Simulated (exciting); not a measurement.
# TiRh (P4/mmm) in exciting: equation of state

Aim: energy against volume of TiRh in PBEsol, for its equilibrium volume and stiffness.

Program: exciting sodium. These are calculated values, not measurements. Logs are shortened: lines on timing, memory, paths and dates and some standing lists are left out, and cuts for length are marked.

**1. The structure**

The structure is tetragonal, space group P4/mmm (No. 123). The conventional cell has a = 2.988 Å, b = 2.988 Å, c = 3.350 Å, α = 90.00°, β = 90.00°, γ = 90.00°. Rh (site symmetry 4/mmm) has 8 Ti at 2.70 Å and 4 Rh at 2.99 Å as nearest neighbours. Ti (site symmetry 4/mmm) has 8 Rh at 2.70 Å and 4 Ti at 2.99 Å as nearest neighbours.

**2. Equation of state, PBEsol, 14.06 Å³/atom (volume scaled by 0.94)**

Input file input.xml:

```xml
<input>
  <title>TiRh</title>
  <structure speciespath="./" tshift="false">
    <crystal scale="1">
      <basevect>5.531234589270 0.000000000000 0.000000000000</basevect>
      <basevect>0.000000000000 5.531234589270 0.000000000000</basevect>
      <basevect>0.000000000000 0.000000000000 6.201350694222</basevect>
    </crystal>
    <species speciesfile="Rh.xml" rmt="2.3">
      <atom coord="0.000000000000 0.000000000000 0.000000000000"/>
    </species>
    <species speciesfile="Ti.xml" rmt="2">
      <atom coord="0.500000000000 0.500000000000 0.500000000000"/>
    </species>
  </structure>
  <groundstate do="fromscratch" ngridk="9 9 8" rgkmax="9" gmaxvr="14" lmaxapw="10" lmaxmat="10" lmaxvr="8" xctype="GGA_PBE_SOL" stype="Fermi Dirac" swidth="0.00183747" nempty="18" ValenceRelativity="iora*" epsengy="1e-05" epspot="1e-05" maxscl="60" outputlevel="normal"/>
</input>
```

Potentials or basis: all-electron LAPW+lo, shipped species files, valence relativity iora*.

The run is started by

```
$ OMP_NUM_THREADS=1 exciting_smp
```

INFO.OUT:

```text
================================================================================
EXCITING SODIUM started
[... 10 lines left out ...]

 Lattice vectors (cartesian) :
      5.5312345893      0.0000000000      0.0000000000
      0.0000000000      5.5312345893      0.0000000000
      0.0000000000      0.0000000000      6.2013506942

 Reciprocal lattice vectors (cartesian) :
      1.1359462713      0.0000000000      0.0000000000
      0.0000000000      1.1359462713      0.0000000000
      0.0000000000      0.0000000000      1.0131962563

 Unit cell volume                           :     189.7275715957
 Brillouin zone volume                      :       1.3074020363

 Species :    1 (Rh)
     parameters loaded from                 :    Rh.xml
     name                                   :    rhodium
     nuclear charge                         :     -45.00000000
     electronic charge                      :      45.00000000
     atomic mass                            :  187585.25100000
     muffin-tin radius                      :       2.30000000
     # of radial points in muffin-tin       :     400

     atomic positions (lattice) :
       1 :   0.00000000  0.00000000  0.00000000

 Species :    2 (Ti)
     parameters loaded from                 :    Ti.xml
     name                                   :    titanium
     nuclear charge                         :     -22.00000000
     electronic charge                      :      22.00000000
     atomic mass                            :   87256.20311000
     muffin-tin radius                      :       2.00000000
     # of radial points in muffin-tin       :     350

     atomic positions (lattice) :
       1 :   0.50000000  0.50000000  0.50000000

 Total number of atoms per unit cell        :       2

 Spin treatment                             :    spin-unpolarised

 Number of Bravais lattice symmetries       :      16
 Number of crystal symmetries               :      16

 k-point grid                               :       9    9    8
 Total number of k-points                   :      75
 k-point set is reduced with crystal symmetries

 R^MT_min * |G+k|_max (rgkmax)              :       9.00000000
 Species with R^MT_min                      :       2 (Ti)
 Maximum |G+k| for APW functions            :       4.50000000
 Maximum |G| for potential and density      :      14.00000000

 G-vector grid sizes                        :      25    25    30
 Total number of G-vectors                  :    8803

 Maximum angular momentum used for
     APW functions                          :      10
     computing H and O matrix elements      :      10
     potential and density                  :       8
     inner part of muffin-tin               :       2

 Total nuclear charge                       :     -67.00000000
 Total electronic charge                    :      67.00000000
 Total core charge                          :      38.00000000
 Total valence charge                       :      29.00000000

 Number of empty states                     :      18
 Total number of valence states             :      33

 Maximum Hamiltonian size                   :     336
 Maximum number of plane-waves              :     310
 Total number of local-orbitals             :      26

 Exchange-correlation type                  :      22
[... 23 lines left out ...]
+ SCF iteration number :    1                                                  +
++++++++++++++++++++++++++++++++++++++++++++++++++++++++++++++++++++++++++++++++
 Total energy                               :     -5615.75336566
 _______________________________________________________________
 Fermi energy                               :         0.48245137
 Kinetic energy                             :      5857.47686088
 Coulomb energy                             :    -11295.96837655
 Exchange energy                            :      -173.44262961
 Correlation energy                         :        -3.81922037

 DOS at Fermi energy (states/Ha/cell)       :        76.11045611

 Electron charges :
     core                                   :        38.00000000
     core leakage                           :         0.00000026
     valence                                :        29.00000000
     interstitial                           :         4.68073693
     charge in muffin-tin spheres :
                  atom     1    Rh          :        42.60722551
                  atom     2    Ti          :        19.71203756
     total charge in muffin-tins            :        62.31926307
     total charge                           :        67.00000000

++++++++++++++++++++++++++++++++++++++++++++++++++++++++++++++++++++++++++++++++
+ SCF iteration number :    2                                                  +
++++++++++++++++++++++++++++++++++++++++++++++++++++++++++++++++++++++++++++++++
 Total energy                               :     -5642.61769285
 _______________________________________________________________
 Fermi energy                               :         0.47333656
 Kinetic energy                             :      5840.99812303
 Coulomb energy                             :    -11305.67300998
 Exchange energy                            :      -174.12012008
 Correlation energy                         :        -3.82268582

 DOS at Fermi energy (states/Ha/cell)       :        47.53123182

 Electron charges :
     core                                   :        38.00000000
     core leakage                           :         0.00000024
     valence                                :        29.00000000
     interstitial                           :         4.12275016
     charge in muffin-tin spheres :
                  atom     1    Rh          :        43.82111622
                  atom     2    Ti          :        19.05613362
     total charge in muffin-tins            :        62.87724984
     total charge                           :        67.00000000

 RMS change in effective potential (target) :  0.142708      ( 0.100000E-04)
 Absolute change in total energy   (target) :   26.8643      ( 0.100000E-04)
 Charge distance                   (target) :  0.365222E-01  ( 0.100000E-04)

++++++++++++++++++++++++++++++++++++++++++++++++++++++++++++++++++++++++++++++++
+ SCF iteration number :    3                                                  +
++++++++++++++++++++++++++++++++++++++++++++++++++++++++++++++++++++++++++++++++
 Total energy                               :     -5632.64708911
 _______________________________________________________________
 Fermi energy                               :         0.46731404
 Kinetic energy                             :      5847.73940835
 Coulomb energy                             :    -11302.65041604
 Exchange energy                            :      -173.91531188
 Correlation energy                         :        -3.82076953

 DOS at Fermi energy (states/Ha/cell)       :        64.60422938

 Electron charges :
     core                                   :        38.00000000
     core leakage                           :         0.00000025
     valence                                :        29.00000000
     interstitial                           :         4.28367071
     charge in muffin-tin spheres :
                  atom     1    Rh          :        43.20173331
                  atom     2    Ti          :        19.51459598
     total charge in muffin-tins            :        62.71632929
     total charge                           :        67.00000000
[... 296 lines left out ...]
 DOS at Fermi energy (states/Ha/cell)       :        65.19952563

 Electron charges :
     core                                   :        38.00000000
     core leakage                           :         0.00000025
     valence                                :        29.00000000
     interstitial                           :         4.17242977
     charge in muffin-tin spheres :
                  atom     1    Rh          :        43.30350649
                  atom     2    Ti          :        19.52406374
     total charge in muffin-tins            :        62.82757023
     total charge                           :        67.00000000

 RMS change in effective potential (target) :  0.362221E-07  ( 0.100000E-04)
 Absolute change in total energy   (target) :  0.326802E-05  ( 0.100000E-04)
 Charge distance                   (target) :  0.181330E-07  ( 0.100000E-04)

++++++++++++++++++++++++++++++++++++++++++++++++++++++++++++++++++++++++++++++++
+ SCF iteration number :   15                                                  +
++++++++++++++++++++++++++++++++++++++++++++++++++++++++++++++++++++++++++++++++
 Total energy                               :     -5635.83790532
 _______________________________________________________________
 Fermi energy                               :         0.46580325
 Kinetic energy                             :      5845.83446578
 Coulomb energy                             :    -11303.81690260
 Exchange energy                            :      -174.03442290
 Correlation energy                         :        -3.82104560

 DOS at Fermi energy (states/Ha/cell)       :        65.19953438

 Electron charges :
     core                                   :        38.00000000
     core leakage                           :         0.00000025
     valence                                :        29.00000000
     interstitial                           :         4.17242988
     charge in muffin-tin spheres :
                  atom     1    Rh          :        43.30350634
                  atom     2    Ti          :        19.52406378
     total charge in muffin-tins            :        62.82757012
     total charge                           :        67.00000000

 RMS change in effective potential (target) :  0.317835E-08  ( 0.100000E-04)
 Absolute change in total energy   (target) :  0.429293E-05  ( 0.100000E-04)
 Charge distance                   (target) :  0.541943E-08  ( 0.100000E-04)

++++++++++++++++++++++++++++++++++++++++++++++++++++++++++++++++++++++++++++++++
| Convergency criteria checked for the last 2 iterations                       +
| Convergence targets achieved. Performing final SCF iteration                 +
++++++++++++++++++++++++++++++++++++++++++++++++++++++++++++++++++++++++++++++++
 Total energy                               :     -5635.83790562
 _______________________________________________________________
 Fermi energy                               :         0.46580325
 Kinetic energy                             :      5845.83446584
 Coulomb energy                             :    -11303.81690293
 Exchange energy                            :      -174.03442292
 Correlation energy                         :        -3.82104560

 DOS at Fermi energy (states/Ha/cell)       :        65.19953437

 Electron charges :
     core                                   :        38.00000000
     core leakage                           :         0.00000025
     valence                                :        29.00000000
     interstitial                           :         4.17242987
     charge in muffin-tin spheres :
                  atom     1    Rh          :        43.30350631
                  atom     2    Ti          :        19.52406382
     total charge in muffin-tins            :        62.82757013
     total charge                           :        67.00000000

++++++++++++++++++++++++++++++++++++++++++++++++++++++++++++++++++++++++++++++++
[... 12 lines left out ...]
| EXCITING SODIUM stopped                                                      =
================================================================================
```

Wall time 2.8 min (1 thread of Arm Neoverse V1, shared host); peak memory 0.12 GiB.

Results:

```yaml
Free_energy: -153358.9818 eV
Band_gap_on_the_k_mesh: none (metal or under the smearing width)
All_electrons_inside_the_program's_atomic_spheres: Rh 43.30; Ti 19.52 (radii Rh 2.3, Ti 2.0 bohr)
```

Caveat: the log's total energy holds no entropy term; the free energy is that total less TS from the occupations.

**3. Equation of state, PBEsol, 14.36 Å³/atom (volume scaled by 0.96)**

Changes to input.xml since step 2:

```diff
@@ -4,5 +4,5 @@
     <crystal scale="1">
-      <basevect>5.531234589270 0.000000000000 0.000000000000</basevect>
-      <basevect>0.000000000000 5.531234589270 0.000000000000</basevect>
-      <basevect>0.000000000000 0.000000000000 6.201350694222</basevect>
+      <basevect>5.570188228949 0.000000000000 0.000000000000</basevect>
+      <basevect>0.000000000000 5.570188228949 0.000000000000</basevect>
+      <basevect>0.000000000000 0.000000000000 6.245023616873</basevect>
     </crystal>
```

Potentials or basis: all-electron LAPW+lo, shipped species files, valence relativity iora*.

The run is started by

```
$ OMP_NUM_THREADS=1 exciting_smp
```

It took 3.4 min on 1 thread of Arm Neoverse V1, shared host; peak memory 0.12 GiB.

Results (log left out):

| Property | Result |
| --- | --- |
| Free energy | -153358.9966 eV |
| Band gap on the k mesh | none (metal or under the smearing width) |
| All electrons inside the program's atomic spheres | Rh 43.28; Ti 19.50 (radii Rh 2.3, Ti 2.0 bohr) |

Caveat: the log's total energy holds no entropy term; the free energy is that total less TS from the occupations.

**4. Equation of state, PBEsol, 14.66 Å³/atom (volume scaled by 0.98)**

Changes to input.xml since step 3:

```diff
@@ -4,5 +4,5 @@
     <crystal scale="1">
-      <basevect>5.570188228949 0.000000000000 0.000000000000</basevect>
-      <basevect>0.000000000000 5.570188228949 0.000000000000</basevect>
-      <basevect>0.000000000000 0.000000000000 6.245023616873</basevect>
+      <basevect>5.608604534264 0.000000000000 0.000000000000</basevect>
+      <basevect>0.000000000000 5.608604534264 0.000000000000</basevect>
+      <basevect>0.000000000000 0.000000000000 6.288094106362</basevect>
     </crystal>
```

The run is started by

```
$ OMP_NUM_THREADS=1 exciting_smp
```

It took 2.7 min on 1 thread of Arm Neoverse V1, shared host; peak memory 0.12 GiB.

It converged, with:

- Free energy: -153358.9944 eV
- Band gap on the k mesh: none (metal or under the smearing width)
- All electrons inside the program's atomic spheres: Rh 43.25; Ti 19.49 (radii Rh 2.3, Ti 2.0 bohr)

Caveat: the log's total energy holds no entropy term; the free energy is that total less TS from the occupations.

**5. Equation of state, PBEsol, 14.95 Å³/atom**

Changes to input.xml since step 4:

```diff
@@ -4,5 +4,5 @@
     <crystal scale="1">
-      <basevect>5.608604534264 0.000000000000 0.000000000000</basevect>
-      <basevect>0.000000000000 5.608604534264 0.000000000000</basevect>
-      <basevect>0.000000000000 0.000000000000 6.288094106362</basevect>
+      <basevect>5.646501660382 0.000000000000 0.000000000000</basevect>
+      <basevect>0.000000000000 5.646501660382 0.000000000000</basevect>
+      <basevect>0.000000000000 0.000000000000 6.330582517496</basevect>
     </crystal>
```

The run is started by

```
$ OMP_NUM_THREADS=1 exciting_smp
```

It took 3.3 min on 1 thread of Arm Neoverse V1, shared host; peak memory 0.13 GiB.

Results (log left out):

```
Free energy                                       : -153358.9768 eV
Band gap on the k mesh                            : none (metal or under the smearing width)
All electrons inside the program's atomic spheres : Rh 43.23; Ti 19.47 (radii Rh 2.3, Ti 2.0 bohr)
```

Caveat: the log's total energy holds no entropy term; the free energy is that total less TS from the occupations.

**6. Equation of state, PBEsol, 15.25 Å³/atom (volume scaled by 1.02)**

Changes to input.xml since step 5:

```diff
@@ -4,5 +4,5 @@
     <crystal scale="1">
-      <basevect>5.646501660382 0.000000000000 0.000000000000</basevect>
-      <basevect>0.000000000000 5.646501660382 0.000000000000</basevect>
-      <basevect>0.000000000000 0.000000000000 6.330582517496</basevect>
+      <basevect>5.683896800974 0.000000000000 0.000000000000</basevect>
+      <basevect>0.000000000000 5.683896800974 0.000000000000</basevect>
+      <basevect>0.000000000000 0.000000000000 6.372508126806</basevect>
     </crystal>
```

Potentials or basis: all-electron LAPW+lo, shipped species files, valence relativity iora*.

The run is started by

```
$ OMP_NUM_THREADS=1 exciting_smp
```

It took 3.5 min on 1 thread of Arm Neoverse V1, shared host; peak memory 0.13 GiB.

Results (log left out):

```
Free energy                                       : -153358.9462 eV
Band gap on the k mesh                            : none (metal or under the smearing width)
All electrons inside the program's atomic spheres : Rh 43.21; Ti 19.46 (radii Rh 2.3, Ti 2.0 bohr)
```

Caveat: the log's total energy holds no entropy term; the free energy is that total less TS from the occupations.

**7. Equation of state, PBEsol, 15.55 Å³/atom (volume scaled by 1.04)**

Changes to input.xml since step 6:

```diff
@@ -4,5 +4,5 @@
     <crystal scale="1">
-      <basevect>5.683896800974 0.000000000000 0.000000000000</basevect>
-      <basevect>0.000000000000 5.683896800974 0.000000000000</basevect>
-      <basevect>0.000000000000 0.000000000000 6.372508126806</basevect>
+      <basevect>5.720806255874 0.000000000000 0.000000000000</basevect>
+      <basevect>0.000000000000 5.720806255874 0.000000000000</basevect>
+      <basevect>0.000000000000 0.000000000000 6.413889209266</basevect>
     </crystal>
```

The run is started by

```
$ OMP_NUM_THREADS=1 exciting_smp
```

Run time: 3.6 min. Hardware: 1 thread of Arm Neoverse V1, shared host; peak memory 0.13 GiB.

It converged, with:

- Free energy: -153358.9031 eV
- Band gap on the k mesh: none (metal or under the smearing width)
- All electrons inside the program's atomic spheres: Rh 43.19; Ti 19.44 (radii Rh 2.3, Ti 2.0 bohr)

Caveat: the log's total energy holds no entropy term; the free energy is that total less TS from the occupations.

**8. Equation of state, PBEsol, 15.85 Å³/atom (volume scaled by 1.06)**

Changes to input.xml since step 7:

```diff
@@ -4,5 +4,5 @@
     <crystal scale="1">
-      <basevect>5.720806255874 0.000000000000 0.000000000000</basevect>
-      <basevect>0.000000000000 5.720806255874 0.000000000000</basevect>
-      <basevect>0.000000000000 0.000000000000 6.413889209266</basevect>
+      <basevect>5.757245494758 0.000000000000 0.000000000000</basevect>
+      <basevect>0.000000000000 5.757245494758 0.000000000000</basevect>
+      <basevect>0.000000000000 0.000000000000 6.454743108214</basevect>
     </crystal>
```

The run is started by

```
$ OMP_NUM_THREADS=1 exciting_smp
```

It took 3.6 min on 1 thread of Arm Neoverse V1, shared host; peak memory 0.13 GiB.

It converged, with:

| Property | Result |
| --- | --- |
| Free energy | -153358.8495 eV |
| Band gap on the k mesh | none (metal or under the smearing width) |
| All electrons inside the program's atomic spheres | Rh 43.17; Ti 19.43 (radii Rh 2.3, Ti 2.0 bohr) |

Caveat: the log's total energy holds no entropy term; the free energy is that total less TS from the occupations.

**9. Equation of state, PBEsol**

Potentials or basis: all-electron LAPW+lo, shipped species files, valence relativity iora*.

No new run: the results of the series are fitted here.

What came out:

* Equilibrium volume: 14.46 Å³/atom
* Bulk modulus at fixed shape and positions: 211 GPa
* Pressure derivative of the bulk modulus: 4.6

Energy against volume, from the lowest point:
| volume (Å³/atom) | energy (meV/atom) |
| --- | --- |
| 14.057 | 7.41 |
| 14.356 | 0.00 |
| 14.656 | 1.07 |
| 14.955 | 9.88 |
| 15.254 | 25.17 |
| 15.553 | 46.74 |
| 15.852 | 73.53 |

Caveat: the cell was scaled at fixed shape and fractional positions, which overstates the stiffness of a crystal with free parameters, most of all of layers and chains.
